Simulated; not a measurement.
The system is Mn3Si.

```
Mn Si
1.0
     0.00000    2.86100    2.86100
     2.86100    0.00000    2.86100
     2.86100    2.86100    0.00000
Mn Si
3 1
Direct
  0.75000 0.75000 0.75000
  0.25000 0.25000 0.25000
  0.50000 0.50000 0.50000
  0.00000 0.00000 0.00000
```

Base run:

| Quantity | Value |
| --- | --- |
| Program | unnamed code |
| Functional | PBE |
| Potentials or basis | built-in PAW |
| Cutoff | 420 eV (not typed: the program's choice for these potentials) |
| k mesh | 8 × 8 × 8 |
| Occupations | fermi-dirac, width 0.05 eV |
| Spin | no spin polarisation |

Its results: band gap on the k mesh none (metal or under the smearing width); pressure -17.5 GPa.

Task: The run is repeated on the same cell with these changes: spin from no spin polarisation to collinear spin, antiferromagnetic start. What comes out?

Result: Band gap on the k mesh none (metal or under the smearing width); pressure -8.1 GPa; net moment 1.01 μB per cell; site moments Mn -0.84, +2.59; Si +0.04 μB.

Caveats: the starting moments weren't kept (some runs).

Of two timed runs behind this (PBE single point; inputs of 4 atoms), the shorter needed 2.2 s of wall time and the longer 19 s, on 2 threads of Arm Neoverse N1. The hosts were shared, so the times are rough. The program was a development build.
